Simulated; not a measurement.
The system is WS2.

```
W S
1.0
     1.57900    0.91164    6.16333
    -1.57900    0.91164    6.16333
     0.00000   -1.82327    6.16333
W S
1 2
Direct
  0.00000 0.00000 0.00000
  0.58100 0.58100 0.58100
  0.75030 0.75030 0.75030
```

Measurements of this composition are mostly on another form, of space group No. 194.

```yaml
Program: an electronic-structure code
Task: relaxation of cell and atoms
Functional: PBE0
Potentials_or_basis: built-in PAW
Cutoff: "420 eV (not typed: the program's choice for these potentials)"
k_mesh: 6 × 6 × 6
Occupations: fermi-dirac, width 0.05 eV
Spin: no spin polarisation
```

At the start: volume 17.74 Å³/atom.

Where does the relaxation end?

It ends after 14 steps and the volume is 20.95 Å³/atom (+18.1 %); space group R3m (No. 160, to 0.05 Å).

The path:
| step | energy change (eV) | largest force (eV/Å) | volume (Å³) |
| --- | --- | --- | --- |
| 1 | 0.0000 | 0.6567 | 53.23 |
| 2 | -0.0217 | 0.6125 | 56.75 |
| 3 | -0.0430 | 0.0734 | 56.84 |
| 4 | -0.0469 | 0.0142 | 57.95 |
| 5 | -0.0491 | 0.0132 | 59.53 |
| 6 | -0.0492 | 0.0047 | 60.01 |
| 7 | -0.0491 | 0.0101 | 60.31 |
| 8 | -0.0492 | 0.0004 | 60.28 |
| 9 | -0.0528 | 0.0013 | 60.28 |
| 10 | -0.0532 | 0.0190 | 61.26 |
| 11 | -0.0532 | 0.0129 | 62.46 |
| 12 | -0.0533 | 0.0016 | 62.67 |
| 13 | -0.0532 | 0.0038 | 62.86 |
| 14 | -0.0540 | 0.0037 | 62.86 |

Final structure:
```
W S
1.0
     1.57866    0.91144    7.28102
    -1.57866    0.91144    7.28102
     0.00000   -1.82288    7.28102
W S
1 2
Direct
  0.99932 0.99932 0.99932
  0.59464 0.59464 0.59464
  0.73734 0.73734 0.73734
```

Caveat: the volume moved by over 15 %; the plane-wave basis is chosen anew once the cell has moved, so the energies of steps on either side of that aren't comparable; the PAW data sets come from PBE, with cores solved anew for the run's functional, which leaves a small shift of forces and pressure.

Cost: the PBE0 cell relaxation behind this (3 atoms in its input) took 5.1 min of wall time on one NVIDIA H100 GPU, with 2 threads of AMD EPYC 7R13 (Zen 3). The host was shared, and the program was a development build.
